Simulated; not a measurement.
# ZrB: a hydrostatic pressure series

One table from this session's results is given with a row withheld; the runs are named, their logs left out.

Program: an electronic-structure code. Level of theory: DFT PBEsol, scalar-relativistic, plane waves, PAW. These are calculated values, not measurements.

2 further runs of the same task are left out: 2 set aside as unsound or not needed.

### The system as given

It takes space group Fm-3m (No. 225, cubic). Conventional cell: a = 4.862 Å, b = 4.862 Å, c = 4.862 Å, α = 90.00°, β = 90.00°, γ = 90.00°. Zr (site symmetry m-3m) is surrounded by 6 B at 2.43 Å. Around B (site symmetry m-3m) lie 6 Zr at 2.43 Å.

As a file:

```
CELL_PARAMETERS angstrom
0.00000 2.43110 2.43110
2.43110 0.00000 2.43110
2.43110 2.43110 0.00000
ATOMIC_POSITIONS crystal
Zr 0.00000 0.00000 0.00000
B 0.50000 0.50000 0.50000
```

This cell was relaxed beforehand with the same method: volume 14.37 Å³/atom, gap on the mesh none (metal).

Set-up of the first run:

Contents of input.yaml:

```yaml
crystal:
  lattice:
    - [0.0, 2.4467255367, 2.4467255367]
    - [2.4467255367, 0.0, 2.4467255367]
    - [2.4467255367, 2.4467255367, 0.0]
  atoms:
    - { symbol: Zr, position: [0.0, 0.0, 0.0] }
    - { symbol: B, position: [0.5, 0.5, 0.5] }
basis:
  ecutwfc: 420
kpoints:
  mp_grid: { grid: [14, 14, 14] }
hamiltonian:
  xc: pbesol
scf:
  occupations: { method: gaussian, width: 0.1 }
output:
  forces: true
  stress: true
  eigenvalues: true
relax:
  adjacent_minimum: "off"
  f_tol: 0.008
  max_steps: 50
  cell: { stress_tol: 0.08, p_target: -2.0 }
```

The run is started by

```
$ dft run input.yaml --threads 1 --pin off --max-ram 2560MiB --backend cpu --events-out ev --progress --plain --runs-dir out
```

Among the steps run: Relaxing at -2 GPa; Target pressure 2 GPa; Target pressure 5 GPa; 10 GPa; Target pressure 20 GPa; Target pressure 40 GPa.

One table of the session follows, with a row left open; its other results are not shown here.

Lengths are those of the vectors of the cell that was run:

```
P (GPa)  V (Å³/atom)  a (Å)  b (Å)  c (Å)  ΔH (eV/atom)
     -2        14.54  3.452  3.452  3.452        -0.180
      0        14.37  3.438  3.438  3.438         0.000
      2        14.20  3.425  3.425  3.425         0.178
      5            ?      ?      ?      ?             ?
     10        13.62  3.378  3.378  3.378         0.872
     20        13.03  3.328  3.328  3.328         1.704
     40        12.12  3.249  3.249  3.249         3.270
```

Q: Estimate the row for P (GPa) = 5 from the others.

Worked estimate for «V (Å³/atom)». A straight line through the neighbours (2, 14.20) and (10, 13.62) gives 14.20 + (13.62 − 14.20) × (5 − 2) / (10 − 2) = 13.98; a parabola fitted to 4 rows on both sides gives 13.97.

As computed: V (Å³/atom): 13.97; a (Å): 3.406; b (Å): 3.406; c (Å): 3.406; ΔH (eV/atom): 0.442. In «V (Å³/atom)» the line misses by +0.01 and the parabola by 0.00.

ΔH is E + PV over the energy at zero pressure; a, b and c are the vectors of the computed cell. 

Caveats from the session: Other structures may take over in this range; these runs cannot find them.

Timing: 6 of the runs behind this (inputs of 2 atoms) took 2.4 to 5.7 s of wall time each (median 4.6 s), on one thread of Intel Xeon 6975P-C (Granite Rapids). The hosts were shared, so the times are rough. The program was a development build.
